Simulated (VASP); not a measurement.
# SnSe: vacuum levels of a slab or layer

SnSe, slab, 4 atoms in the cell. PBE; PAW potentials Sn_d, Se (PBE set).

Crystal: SnSe, Fm-3m; Vacuum (Å): 25; k-point spacing in the plane (1/Å): 0.16; Face: (1 1 1); Atomic planes: 4; Dipole correction: yes; Starting cell: bulk cell relaxed first with the same functional.

## Input

INCAR:
```
PREC = Accurate ; ENCUT = 430
EDIFF = 1E-7 ; ISMEAR = 0
SIGMA = 0.1 ; LREAL = False
LASPH = True ; ALGO = Normal
NELM = 150 ; LWAVE = False
LCHARG = False ; GGA = PE
KPAR = 4 ; LVHAR = True
LVACPOTAV = True ; LDIPOL = True
IDIPOL = 3 ; DIPOL = 0.5 0.5 0.5
AMIN = 0.01
```

KPOINTS:
```
Automatic mesh
0
Gamma
  11 11 1
  0 0 0
```

POSCAR:
```
SnSe
1.0
    4.2804038013      0.0000000000      0.0000000000
   -2.1402019007      3.7069384305      0.0000000000
    0.0000000000      0.0000000000     30.2424026026
Sn Se
2 2
Direct
    0.5000000000      0.2500000000      0.4711089830
    0.1666666667      0.5833333333      0.5866730509
    0.1666666667      0.5833333333      0.4133269491
    0.8333333334      0.9166666667      0.5288910170
```

Commands:
```
cat potpaw_PBE.64/Sn_d/POTCAR potpaw_PBE.64/Se/POTCAR > POTCAR
mpirun -np 4 vasp_std > vasp.out
```

## Result

- Work function, upper and lower face (eV): 3.46, 5.91
- Gap on the mesh (eV): 0.21

Work function: 3.46 eV on the upper face and 5.91 eV on the lower.

Limits: The face is cut as in the bulk; no reconstruction is tried; this is an ideal polar cut with unlike, charged faces; real surfaces reconstruct or end otherwise, and the potential drops across the slab, so its band edges belong to unlike faces; band edges are those on the mesh, and even and odd meshes hold different points.

VASP 6.6.1 took 102 s on 4 cores (Intel Xeon 6975P-C (Granite Rapids)), a shared host.
